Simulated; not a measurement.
TaN:

```
Ta N
1.0
     2.93800    0.00000    0.00000
    -1.46900    2.54438    0.00000
     0.00000    0.00000    2.88300
Ta N
1 1
Direct
  0.00000 0.00000 0.50000
  0.66667 0.33333 0.00000
```

Base run:

- Program: an electronic-structure code
- Functional: PBEsol
- Potentials or basis: all-electron LAPW, scalar-relativistic
- Cutoff: 350 eV (chosen from the basis error)
- Basis error allowed: 0.001 eV/atom
- k mesh: 10 × 10 × 9
- Occupations: fermi-dirac, width 0.05 eV
- Spin: no spin polarisation

Its results: pressure -4.8 GPa.

Problem. The run is repeated on the same cell with these changes: functional from PBEsol to r2SCAN. What comes out?

Solution. Pressure -0.1 GPa.

Of two timed runs behind this, the shorter took 14 s of wall time and the longer 26 s, on one thread of AMD EPYC 7R13 (Zen 3) or AMD EPYC 9R45 (Zen 5). Shared hosts; development build.
